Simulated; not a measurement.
# Bands of Ca2Bi

```
CELL_PARAMETERS angstrom
-2.36000 2.36000 8.27000
2.36000 -2.36000 8.27000
2.36000 2.36000 -8.27000
ATOMIC_POSITIONS crystal
Ca 0.50000 0.00000 0.50000
Ca 0.00000 0.50000 0.50000
Ca 0.33400 0.33400 0.00000
Ca 0.66600 0.66600 0.00000
Bi 0.14000 0.14000 0.00000
Bi 0.86000 0.86000 0.00000
```

Atoms are numbered in the order listed.

The cell is COD entry 9008354, as deposited and not checked against the literature; nothing was relaxed.

Spin–orbit coupling is left out, though it moves levels of the heavy atoms by tenths of an eV or more.

All numbers below come from DFT, PBE, all-electron LAPW, scalar-relativistic.

The runs use a Γ-centred 8×8×10 k mesh, Fermi–Dirac smearing of 0.03 eV, basis error target 1 meV/atom, no spin polarisation; this mesh doesn't keep the crystal's whole symmetry, which leaves small spurious terms.

Points in fractions of the reciprocal vectors of this cell: Γ (0, 0, 0), X (0, 0, 0.5), P (0.25, 0.25, 0.25), N (0, 0.5, 0), M (0.5, 0.5, -0.5), S (0.27, 0.73, -0.27), S0 (-0.27, 0.27, 0.27). The path joins them by straight lines in the order Γ–X–P–N–Γ–M–S–S0–Γ; legs that retrace an earlier one aren't tabulated. Energies are in eV from the Fermi level.

(1) Is there a gap?

(2) List the levels between -20 and 2.5 eV at the symmetry points.

Answers

(1) None at this level of theory (metallic, semimetallic, or a small gap that the functional closes).

(2) 
Γ: -10.81, -10.34, -3.76, -1.48, -1.34 (×2), -1.07, -0.74 (×2), 0.80, 0.97, 1.03, 1.19, 1.57 (×2), 1.74, 1.95
X: -10.23, -10.22, -3.11, -2.81, -2.57, -2.06, -2.03, -1.70, -0.13, 0.01, 0.20, 1.19, 1.32, 1.96
P: -10.23, -10.22, -3.01 (×2), -2.26 (×2), -2.06, -1.71, -0.09, -0.03, 0.55 (×2), 1.79 (×2)
N: -10.37, -10.26, -3.75, -3.42, -2.43, -1.62, -1.37, -1.25, -0.38, 1.20, 1.26, 1.65, 1.73, 2.37
M: -10.59, -10.58, -3.31, -2.29, -1.20 (×2), -1.00, -0.97 (×2), 0.39, 1.21, 1.32, 1.43, 1.68, 2.00 (×2)
S: -10.36, -10.28, -3.80, -3.30, -2.51, -1.54, -1.36, -1.25, -0.44, 1.17, 1.31, 1.64, 1.78, 2.13
S0: -10.36, -10.28, -3.80, -3.30, -2.51, -1.54, -1.36, -1.25, -0.44, 1.17, 1.31, 1.64, 1.78, 2.13

Timing: the run behind this (6 atoms in its input) took 2.7 min of wall time on 2 threads (processor not recorded). The program was a development build.
